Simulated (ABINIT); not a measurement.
# SbS in ABINIT: the effect of functional

SbS, a slab with vacuum:

```
Sb S
1.0
     3.86944    0.00000    0.00000
     0.05082    5.00763    0.00000
     0.37268    1.09611   10.29758
Sb S
2 2
Direct
  0.73093 0.19237 0.57869
  0.26907 0.80763 0.42131
  0.23851 0.57549 0.63834
  0.76149 0.42451 0.36166
```

Alike in all runs:

- Program: ABINIT 10.8.3 (patched build)
- Task: band structure
- Cutoff: 544 eV
- k mesh: 7 × 6 × 3
- Occupations: fermi-dirac, width 0.05 eV
- Spin: no spin polarisation

```csv
functional,potentials or basis,largest force (eV/Å)
PBEsol,JTH PAW PBE v2.0,0.36
LDA,JTH PAW LDA v2.0,?
PBE,JTH PAW PBE v2.0,0.12
```

Problem. What does the run with functional LDA give?

Solution. Largest force 0.56 eV/Å.

Caveats: the PAW data sets were made with another functional, which shifts forces and pressure a little (some runs).

Wall times with 4 atoms in the input: PBE band structure, 4 min; LDA band structure, 4.5 min; PBEsol band structure, 4.8 min. They ran on 4 MPI ranks of Arm Neoverse N1. The times give a sense of scale, and aren't a controlled comparison. The hosts were shared with other jobs.
